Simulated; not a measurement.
# NaVS2 (R3m): one cell, many starting occupations (series 2), part 2 of 3

Aim: start the open shells of NaVS2 (R3m) from different occupation matrices at one fixed cell, and see in which states the SCF ends. Cell and atoms stay fixed.

DFT r²SCAN+U (U_eff = 3 eV on V d), plane waves, PAW.

## Step 3: Random orbitals: single harmonics, first filling

Input file input.yaml:

```yaml
crystal:
  lattice:
    - [1.67299999, 0.965907, 7.00667088]
    - [-1.67299999, 0.965907, 7.00667088]
    - [0.0, -1.93181399, 7.00667088]
  atoms:
    - { symbol: Na, position: [0.83, 0.83, 0.83] }
    - { symbol: V, position: [0.0, 0.0, 0.0], spin: 2.0 }
    - { symbol: S, position: [0.61, 0.61, 0.61] }
    - { symbol: S, position: [0.4, 0.4, 0.4] }
basis:
  ecutwfc: 500
  ecutrho_ratio: 4
kpoints:
  mp_grid: { grid: [7, 7, 7] }
hamiltonian:
  xc: r2scan
  hubbard:
    sites:
      - { site: 1, l: d, u_eff: 3.0, starting_ns: [{ spin: up, occupation_matrix: s1up }, { spin: down, occupation_matrix: s1down }] }
    occupation_matrices:
      s1up:
        matrix:
          - [0.02, 0.0, 0.0, 0.0, 0.0]
          - [0.0, 0.97, 0.0, 0.0, 0.0]
          - [0.0, 0.0, 0.97, 0.0, 0.0]
          - [0.0, 0.0, 0.0, 0.02, 0.0]
          - [0.0, 0.0, 0.0, 0.0, 0.02]
      s1down:
        matrix:
          - [0.02, 0.0, 0.0, 0.0, 0.0]
          - [0.0, 0.02, 0.0, 0.0, 0.0]
          - [0.0, 0.0, 0.02, 0.0, 0.0]
          - [0.0, 0.0, 0.0, 0.02, 0.0]
          - [0.0, 0.0, 0.0, 0.0, 0.02]
    ns_hold: { iters: 12 }
scf:
  occupations: { method: gaussian, width: 0.05 }
  lower_state_search: "off"
  max_iter: 150
output:
  forces: true
  stress: true
  eigenvalues: true
  populations: true
  hubbard: { sites: [{ site: 1, l: d }] }
magnetization:
  spin_polarized: true
```

The typed matrices put 0.97 on the chosen orbitals and 0.02 on the others, and are held for 12 cycles.

Started as:

```console
dft run input.yaml --threads 4 --pin off --max-ram 6144MiB --backend cpu --events-out ev --progress --plain --runs-dir out
```

The log of the run:

```text
Warning: RAYON_NUM_THREADS=4 ignored (pool sized by the plan → 4); use --threads N
basis.fft_grid_basis auto: the FFT boxes are laid along the combinations [[1, 0, -1], [0, 1, -1], [0, 0, 1]] of the cell's own vectors, 3.346, 3.346 and 7.268 Å long. The dense box has 25×25×54 points. Along the cell's own vectors, as sized, it would have 54×54×54, 4.67 times as many. Of the 6 symmetry operations that the crystal satisfies within crystal.symmetry.tolerance (time reversal apart; of a slab, those that keep its plane) the dense box along the cell's own vectors carries 6, and the one as laid loses 4 of those. basis.fft_grid_basis: typed keeps the cell's own vectors: state it where this run's energies or levels are differenced outside the engine with another run's, or held beside a run that keeps those vectors.
Na: projections on atomic orbitals take those of the free atom [He] 2s2 2p6 3s1, of charge +0.00 (hamiltonian.pseudopotentials.projection_atoms); the dataset's partial waves leave at most 1.8e-8 of an orbital's norm unspanned inside its sphere
V: projections on atomic orbitals take those of the free atom [Ne] 3s2 3p6 3d3 4s2, of charge +0.00 (hamiltonian.pseudopotentials.projection_atoms); the dataset's partial waves leave at most 5.8e-7 of an orbital's norm unspanned inside its sphere
S: projections on atomic orbitals take those of the free atom [Ne] 3s2 3p4, of charge +0.00 (hamiltonian.pseudopotentials.projection_atoms); the dataset's partial waves leave at most 1.6e-7 of an orbital's norm unspanned inside its sphere
Engine: dft, aarch64-unknown-linux-gnu
Pseudopotentials: kind: paw
Pseudopotential: Na, paw, valence charge 9, recommended cutoff 500 eV (meta_gga), Na.paw
Pseudopotential: V, paw, valence charge 13, recommended cutoff 500 eV (meta_gga), V.paw
Pseudopotential: S, paw, valence charge 6, recommended cutoff 500 eV (meta_gga), S.paw
Functional definition: r2SCAN
  parameter k0 = 0.174
  parameter k1 = 0.065
  parameter a1 = 4.9479
  exchange = r2scan_x(k0 = k0, k1 = k1, a1 = a1)
  correlation = r2scan_c
Crystal: 4 atoms, lattice volume = 67.935 Å³
Basis set: ecut = 500 eV, 1705 PW (Γ), FFT grids on a1−a3, a2−a3, a3, exchange–correlation on 100×100×216 points (64 copies of the dense FFT grid, shifted against one another)
Bands: 22, of which v1, the nominal top of the filled ones, is band 17 counted from 1 (16 counted from 0)
Symmetry: 6 space group operations
Space group: R3m (ITA 160), of the structure as read, at distance tolerance 4.1e-5 Å
Magnetic group: BNS 160.65 (UNI 1295), of the structure as read, at distance tolerance 4.1e-5 Å
k-points: 44 of 343 (time reversal used)
Non-local potential: Na, projectors of the file, l = 0: 3, l = 1: 2, l = 2: 1
Non-local potential: V, projectors of the file, l = 0: 3, l = 1: 2, l = 2: 3, l = 3: 1
Non-local potential: S, projectors of the file, l = 0: 2, l = 1: 2, l = 2: 2
PAW form: soft (Blöchl's): semilocal exchange-correlation on the pseudo side does not see the compensation charge
PAW frozen core: Na, regenerated for the run's functional (the file was generated under x = pbe(κ = 0.804, μ = 0.2195149727645171), c = pbe(β = 0.06672455060314922))
PAW frozen core: V, regenerated for the run's functional (the file was generated under x = pbe(κ = 0.804, μ = 0.2195149727645171), c = pbe(β = 0.06672455060314922))
PAW frozen core: S, regenerated for the run's functional (the file was generated under x = pbe(κ = 0.804, μ = 0.2195149727645171), c = pbe(β = 0.06672455060314922))
PAW one-centre angular grid: Na, 302 points (default); XC on 339 of its mesh's 2595 points in the sphere
PAW one-centre angular grid: V, 590 points (default); XC on 160 Gauss nodes
PAW one-centre angular grid: S, 302 points (default); XC on 160 Gauss nodes
Initial density: superposition of atomic densities (chi_scale 0.1, normalization cell, long waves kept (reshape's long-wave potential 0.35 eV rms))
Starting moments: Σ|m| = 2 μB on 1 of 4 sites
Initial wavefunctions: pseudopotential atomic-orbital guess
Functional: x = r2scan, c = r2scan; τ floored in thin density (d = 2e-4 eV/Å³)
SCF iter   1: F=—  HF=-6217.547075 eV  |F-HF|=—  |Δ(HF+E_count)|=         —  Δρ=4.25e-2 (↑4.25e-2 ↓2.92e-2)  dr2=3.80e0  dr2_τ=3.20e-2  dr2_m=1.98e-1  M=1.979 μB ∫|m|=2.120 μB  β_m=0.30  ethr=3.10e-3  ⟨swp⟩=5.6  Hψ=8362  notcnv=0
preconditioner: auto → Kerker (q_TF=auto, 2.431 Å⁻¹)  [metal: Δε(μ)=0.022 eV  Ē_g=8.939 eV  σ=0.050 eV  W_gap=0.25  n_scr=16 (ndim 8)  ℏωp=19.1 eV  f_vac=0.000  D(μ)=1.18/eV (n_scr^D=2)]
spin=Collinear: Kerker preconditioning applied to the charge; magnetization (m = ρ↑ − ρ↓) channel mixes plain (no charge-response kernel on spin).
SCF iter   2: F=—  HF=-6217.641547 eV  |F-HF|=—  |Δ(HF+E_count)|=   9.45e-2  Δρ=2.89e-2 (↑2.89e-2 ↓2.10e-2)  dr2=1.56e0  dr2_τ=1.37e-2  dr2_m=1.03e-1  M=2.000 μB ∫|m|=2.151 μB  β_m=1.00  ethr=3.10e-3  ⟨swp⟩=3.0  Hψ=4326  notcnv=0  defer=76  κ⁻¹=1.0e0(r=1)
SCF iter   3: F=—  HF=-6217.769730 eV  |F-HF|=—  |Δ(HF+E_count)|=   1.28e-1  Δρ=1.53e-2 (↑1.53e-2 ↓1.01e-2)  dr2=4.60e-1  dr2_τ=4.69e-3  dr2_m=1.69e-2  M=2.000 μB ∫|m|=2.215 μB  β_m=1.00  ethr=3.10e-3  ⟨swp⟩=2.2  Hψ=3297  notcnv=0  defer=76  κ⁻¹=3.8e-2(r=2)
SCF iter   4: F=—  HF=-6217.799540 eV  |F-HF|=—  |Δ(HF+E_count)|=   2.98e-2  Δρ=5.29e-3 (↑5.29e-3 ↓5.02e-3)  dr2=8.04e-2  dr2_τ=5.97e-4  dr2_m=8.19e-4  M=2.000 μB ∫|m|=2.205 μB  β_m=0.30  ethr=1.35e-3  ⟨swp⟩=2.1  Hψ=3734  notcnv=0  defer=70  κ⁻¹=3.0e-3(r=3)
SCF iter   5: F=—  HF=-6217.845980 eV  |F-HF|=—  |Δ(HF+E_count)|=   4.64e-2  Δρ=3.52e-3 (↑3.25e-3 ↓3.52e-3)  dr2=2.92e-2  dr2_τ=4.36e-4  dr2_m=5.13e-4  M=2.000 μB ∫|m|=2.200 μB  β_m=1.00  ethr=2.37e-4  ⟨swp⟩=2.2  Hψ=2736  notcnv=0  defer=78  κ⁻¹=1.7e-3(r=4)
SCF iter   6: F=—  HF=-6217.873264 eV  |F-HF|=—  |Δ(HF+E_count)|=   2.73e-2  Δρ=1.87e-3 (↑1.78e-3 ↓1.87e-3)  dr2=6.16e-3  dr2_τ=1.92e-4  dr2_m=3.52e-5  M=2.000 μB ∫|m|=2.193 μB  β_m=1.00  ethr=8.60e-5  ⟨swp⟩=2.0  Hψ=3657  notcnv=0  defer=78  κ⁻¹=2.6e-4(r=5)
SCF iter   7: F=—  HF=-6217.889393 eV  |F-HF|=—  |Δ(HF+E_count)|=   1.61e-2  Δρ=7.70e-4 (↑7.70e-4 ↓5.19e-4)  dr2=1.85e-3  dr2_τ=2.25e-5  dr2_m=3.89e-5  M=2.000 μB ∫|m|=2.187 μB  β_m=0.30  ethr=1.81e-5  ⟨swp⟩=2.0  Hψ=3653  notcnv=0  defer=77  κ⁻¹=3.5e-5(r=6)
SCF iter   8: F=—  HF=-6217.896641 eV  |F-HF|=—  |Δ(HF+E_count)|=   7.25e-3  Δρ=5.03e-4 (↑5.03e-4 ↓4.49e-4)  dr2=4.89e-4  dr2_τ=1.19e-5  dr2_m=1.87e-5  M=2.000 μB ∫|m|=2.187 μB  β_m=0.30  ethr=5.44e-6  ⟨swp⟩=2.1  Hψ=3088  notcnv=0  defer=77  κ⁻¹=8.8e-6(r=7)
SCF iter   9: F=—  HF=-6217.900490 eV  |F-HF|=—  |Δ(HF+E_count)|=   3.85e-3  Δρ=2.95e-4 (↑2.95e-4 ↓2.75e-4)  dr2=7.89e-5  dr2_τ=4.14e-6  dr2_m=1.93e-5  M=2.000 μB ∫|m|=2.185 μB  β_m=1.20  ethr=1.44e-6  ⟨swp⟩=2.5  Hψ=3601  notcnv=0  defer=77
Mixer restart at iter 9: flushing history
spin-set hold released at iteration 9 (site moments contracting): the magnetisation degrees of freedom join the quasi-Newton model from the next iteration; the mixer history was flushed
[... 10 lines left out ...]
SCF iter  19: F=-6219.726974 eV  HF=-6219.727027 eV  |F-HF|=5.31e-5  |Δ(HF+E_count)|=   2.14e-2  Δρ=7.13e-4 (↑7.13e-4 ↓6.79e-4)  dr2=1.27e-3  dr2_τ=2.49e-5  dr2_m=6.72e-6  M=2.000 μB ∫|m|=2.158 μB  β_m=1.20  ethr=2.54e-8  ⟨swp⟩=4.1  Hψ=5842  notcnv=0  defer=74  κ⁻¹=1.1e-3(r=5)
SCF iter  20: F=-6219.727381 eV  HF=-6219.727432 eV  |F-HF|=5.03e-5  |Δ(HF+E_count)|=   4.05e-4  Δρ=5.19e-4 (↑5.19e-4 ↓4.41e-4)  dr2=4.97e-4  dr2_τ=1.32e-5  dr2_m=8.70e-6  M=2.000 μB ∫|m|=2.159 μB  β_m=1.20  ethr=2.54e-8  ⟨swp⟩=3.0  Hψ=4192  notcnv=0  defer=72  κ⁻¹=2.0e-4(r=6)
SCF iter  21: F=-6219.727468 eV  HF=-6219.727597 eV  |F-HF|=1.29e-4  |Δ(HF+E_count)|=   1.65e-4  Δρ=2.60e-4 (↑2.60e-4 ↓1.60e-4)  dr2=2.38e-4  dr2_τ=1.39e-6  dr2_m=9.22e-6  M=2.000 μB ∫|m|=2.159 μB  β_m=1.20  ethr=2.54e-8  ⟨swp⟩=3.1  Hψ=4061  notcnv=0  defer=72  κ⁻¹=5.4e-5(r=7)
SCF iter  22: F=-6219.727554 eV  HF=-6219.727612 eV  |F-HF|=5.87e-5  |Δ(HF+E_count)|=   1.54e-5  Δρ=1.31e-4 (↑1.31e-4 ↓1.01e-4)  dr2=8.62e-5  dr2_τ=5.77e-7  dr2_m=1.69e-6  M=2.000 μB ∫|m|=2.158 μB  β_m=1.20  ethr=2.54e-8  ⟨swp⟩=2.2  Hψ=3409  notcnv=0  defer=71  κ⁻¹=1.8e-5(r=8)
SCF iter  23: F=-6219.727585 eV  HF=-6219.727604 eV  |F-HF|=1.98e-5  |Δ(HF+E_count)|=   8.00e-6  Δρ=8.16e-5 (↑8.16e-5 ↓6.91e-5)  dr2=2.40e-5  dr2_τ=1.95e-7  dr2_m=6.38e-7  M=2.000 μB ∫|m|=2.159 μB  β_m=1.20  ethr=2.54e-8  ⟨swp⟩=2.1  Hψ=3383  notcnv=0  defer=71  κ⁻¹=2.0e-5(r=8)
SCF iter  24: F=-6219.727597 eV  HF=-6219.727607 eV  |F-HF|=1.01e-5  |Δ(HF+E_count)|=   2.41e-6  Δρ=4.87e-5 (↑4.87e-5 ↓4.39e-5)  dr2=6.71e-6  dr2_τ=5.81e-8  dr2_m=3.31e-7  M=2.000 μB ∫|m|=2.160 μB  β_m=1.20  ethr=2.54e-8  ⟨swp⟩=2.0  Hψ=3455  notcnv=0  defer=71  κ⁻¹=3.6e-5(r=8)
SCF iter  25: F=-6219.727600 eV  HF=-6219.727602 eV  |F-HF|=2.12e-6  |Δ(HF+E_count)|=   4.72e-6  Δρ=4.05e-5 (↑4.05e-5 ↓2.93e-5)  dr2=3.76e-6  dr2_τ=3.52e-8  dr2_m=1.17e-7  M=2.000 μB ∫|m|=2.160 μB  β_m=1.20  ethr=1.97e-8  ⟨swp⟩=2.0  Hψ=2875  notcnv=0  defer=71  κ⁻¹=2.9e-5(r=8)
SCF iter  26: F=-6219.727601 eV  HF=-6219.727602 eV  |F-HF|=1.03e-6  |Δ(HF+E_count)|=   8.06e-8  Δρ=1.48e-5 (↑1.48e-5 ↓1.39e-5)  dr2=8.01e-7  dr2_τ=6.62e-9  dr2_m=1.34e-8  M=2.000 μB ∫|m|=2.159 μB  β_m=1.20  ethr=1.11e-8  ⟨swp⟩=2.0  Hψ=3367  notcnv=0  defer=71  κ⁻¹=6.4e-6(r=8)
SCF iter  27: F=-6219.727601 eV  HF=-6219.727601 eV  |F-HF|=1.38e-7  |Δ(HF+E_count)|=   6.54e-7  Δρ=1.09e-5 (↑1.08e-5 ↓1.09e-5)  dr2=4.29e-7  dr2_τ=4.16e-9  dr2_m=2.16e-9  M=2.000 μB ∫|m|=2.159 μB  β_m=1.20  ethr=2.36e-9  ⟨swp⟩=2.0  Hψ=2712  notcnv=0  defer=71  κ⁻¹=7.0e-5(r=8)
SCF iter  28: F=-6219.727601 eV  HF=-6219.727601 eV  |F-HF|=5.81e-8  |Δ(HF+E_count)|=   7.65e-8  Δρ=5.08e-6 (↑5.08e-6 ↓4.70e-6)  dr2=7.89e-8  dr2_τ=5.72e-10  dr2_m=1.66e-9  M=2.000 μB ∫|m|=2.159 μB  ethr=2.94e-10  ⟨swp⟩=5.5  Hψ=8182  notcnv=0
WARN: hamiltonian.hubbard: on 1 of 2 specified blocks the occupation matrix of this SCF's result fails the test of the specified filling. At site 1 ↑ (sites count from 0 in the list of atoms of the cell that this SCF solves) the least filled combination of the orbitals specified full has occupation 0.632, and the fullest combination of the orbitals specified empty has occupation 0.711; the filling counts as kept where the first is at least 0.75 and exceeds the second by more than 0.25. The state of this SCF's result may not hold the specified filling, though these bounds can also misjudge a state that does. This warning does not say which state is lower in energy, or whether the specified filling is a self-consistent state at all; see hamiltonian.hubbard.sites[].starting_ns, Limitations, and scf.initial_density.shell_occupations in the input reference
SCF 1 converged in 28 iterations: F = -6219.727601 eV  dr2 = 7.89e-8
this state was not tested for a lower state beside it, because the mixer in use, unlike msr1, does not test its closes by its own steps (another_mixer; see scf.mixing.algorithm and scf.lower_state_search)
SCF converged after 28 iterations
Magnetization: 2.0000 μB (18.0000 up, 16.0000 down)
Absolute magnetization: 2.1588 μB (∫|ρ↑−ρ↓|, with the PAW one-centre terms)
Spin contamination: 0.0241 ħ² per cell (⟨S²⟩ above its minimum at these occupations)
Per-site moments (μB) at R_I (Å): [(0.003290000435478937, 1.1565210743099332), (1.6637908930718426, 0.9361755996102122), (-0.020257161597002526, 0.9361755996102122), (-0.0064638513555977314, 0.9844537647932349)]
Free energy (F): -6219.727601 eV
Harris-Foulkes:  -6219.727601 eV  (|F-HF|=5.81e-8)
Internal energy: -6219.727601 eV  (E = F + TS)
E sigma→0 (E₀):  -6219.727601 eV
Fermi energy:    8.959579 eV
--- Per-component energies (eV) ---
  E_band       = -436.519189
  E_kinetic    = 681.027062
  E_local      = -3054.563523  (includes V_loc(G=0)·N_el)
  E_nonlocal   = 129.529214
  E_hartree    = 1243.718046
  E_xc         = -351.668727
  E_vxc        = -434.390682  (∫ρ·V_xc dr)
  E_hubbard    = 1.868016  (on-site DFT+U / exact-exchange correction)
  E_vhub       = -1.680068  (the Hubbard potential's part of the band-sum identity)
  E_paw        = -2610.200132  (= ΣΔE_a)
  E_vpaw       = -269.773722  (= ΣTr[D̂ρ^β])
  E_aug_tail   = 0.000189  (compensation charges beyond the density's cutoff)
  E_vtau       = 25.898057  (kinetic-family band-sum trace: ∫τ·v_τ [+ j·A + Jᵃ·Aᵃ] dr)
  E_ewald      = -2258.926165
  E_core_change = -0.511582  (= ΣΔE_core)
  E_smearing   = -0.000000  (= −TS)
  E_closure    = 0.000000  (closes the sum)
  Σ components = -6219.727601   (vs F -6219.727601, Δ=0.00e0)
--- Specified on-site occupations, and those of the state reported ---
  electrons in the specified blocks: 2.1000 specified, 3.6106 found
  site 1 (l=d) ↑: largest change of an orbital's occupation 0.7719; electrons 2.0000 specified, 2.8140 found; spectral distance 0.5062
  site 1 (l=d) ↓: largest change of an orbital's occupation 0.2650; electrons 0.1000 specified, 0.7966 found; spectral distance 0.3869
--- Forces (eV/Å), atoms counted from 1 ---
  atom   1  Na     0.00000000     0.00000000     0.13163539
  atom   2  V      0.00000000     0.00000000     1.74848448
  atom   3  S      0.00000000    -0.00000000    -3.42893916
  atom   4  S      0.00000000     0.00000000     1.54890407
  max |Σ_I F_I| component: 8.48e-5 eV/Å
--- Stress (GPa, compression-positive) ---
       22.609728       0.000000      -0.000000
        0.000000      22.609728      -0.000000
        0.000000      -0.000000       7.481584
  P = ⅓ Tr σ = 17.5670 GPa (175.670 kbar)
--- Band table (eV; the first three rows and the last of 88) ---
  k-point 0 ↑: bands = ["-59.0049", "-46.2599", "-31.8297", "-31.7547", "-31.7547", "-16.6692", "-16.6692", "-16.6338", "-6.4225", "-4.6920", "2.5358", "4.8723", "4.8723", "6.1542", "6.1542", "6.6780", "8.4510", "8.4510", "9.3989", "12.1744", "12.5918", "12.5918"]
  k-point 1 ↑: bands = ["-59.0035", "-46.2590", "-31.8264", "-31.7728", "-31.7589", "-16.6844", "-16.6726", "-16.6305", "-6.1523", "-4.5916", "2.8412", "4.1843", "5.0495", "5.6607", "5.8556", "7.1235", "7.6237", "8.4970", "9.6454", "11.7725", "12.3506", "12.5813"]
  k-point 2 ↑: bands = ["-59.0003", "-46.2568", "-31.8199", "-31.8125", "-31.7684", "-16.7182", "-16.6803", "-16.6232", "-5.4481", "-4.3542", "3.0375", "3.6171", "4.5167", "5.1018", "5.7971", "6.6964", "7.0548", "8.2549", "10.0513", "11.7242", "12.1125", "12.7629"]
  k-point 43 ↓: bands = ["-56.7597", "-46.2581", "-30.1908", "-29.1457", "-29.1290", "-16.6829", "-16.6712", "-16.6288", "-6.0433", "-4.6635", "3.5947", "4.5418", "5.7175", "6.3505", "7.1360", "7.9908", "11.2577", "11.7888", "12.0113", "12.1019", "13.2769", "13.6991"]
Occupation matrices written to <dir>
--- Löwdin populations: 4 sites ---
  site symbol       q [e]    m [muB]
     0     Na      8.3266     0.0081
     1      V     12.0980     2.0419
     2      S      6.6450    -0.0559
     3      S      6.7545    -0.0233
  spilling = 0.005175 (of n_electrons = 34.000000)
--- Occupation matrices: 1 shell (run DFT+U table (all-electron-ortho-atomic); ε = 1.16e-2) ---
  V1 d_3D: site group C3v (3m)
  V1 d_3D up     Tr n = 2.8140  λ = 0.127 0.370 0.370 0.974 0.974  [z2 1.00 (T2g 1.00) A1(1.00) | 2× xz 0.28 (Eg 0.99) E(1.00) | 2× x2-y2 0.28 (T2g 0.99) E(1.00)]
  V1 d_3D dn     Tr n = 0.7966  λ = 0.073 0.073 0.080 0.285 0.285  [3× z2 0.33 (T2g 1.00) E(0.67) | 2× xz 0.34 (Eg 1.00) E(1.00)]
  specified occupation → V1 d_3D up: matrix, ‖Δ‖_F = 1.2464, Tr Δ = -0.8140, displaced = 1.2440, d_λ = 0.5062; orbital distance = 1.5038
  specified occupation → V1 d_3D dn: matrix, ‖Δ‖_F = 0.3869, Tr Δ = -0.6966, displaced = 0.3483, d_λ = 0.3869; orbital distance = 0.0000
  Tr n, λ and their labels are of the run-group-symmetrised matrices; stabiliser: 6 of 12 elements of G0×{1,Θ} (closed), max defect 2.3e-15 at τ = 2.5e-3
```

Run time: 29 s. Hardware: 4 threads of Arm Neoverse V1, shared host; peak memory 0.62 GiB.

Result: a gap on the mesh of 0.89 eV, pressure 17.6 GPa, moments in spheres V 1.66 μB, largest force component 3.43 eV/Å, 6 symmetry operations imposed. The program reports that the typed filling wasn't kept.

The shells' filling, with natural orbitals sorted by occupation:

```tsv
shell	channel	electrons	over 0.8	0.2 to 0.8	under 0.2
V 3d (atom 2)	up	2.81	2	2	1
V 3d (atom 2)	down	0.80	0	2	3
```

(Part 2 of 3 ends here.)
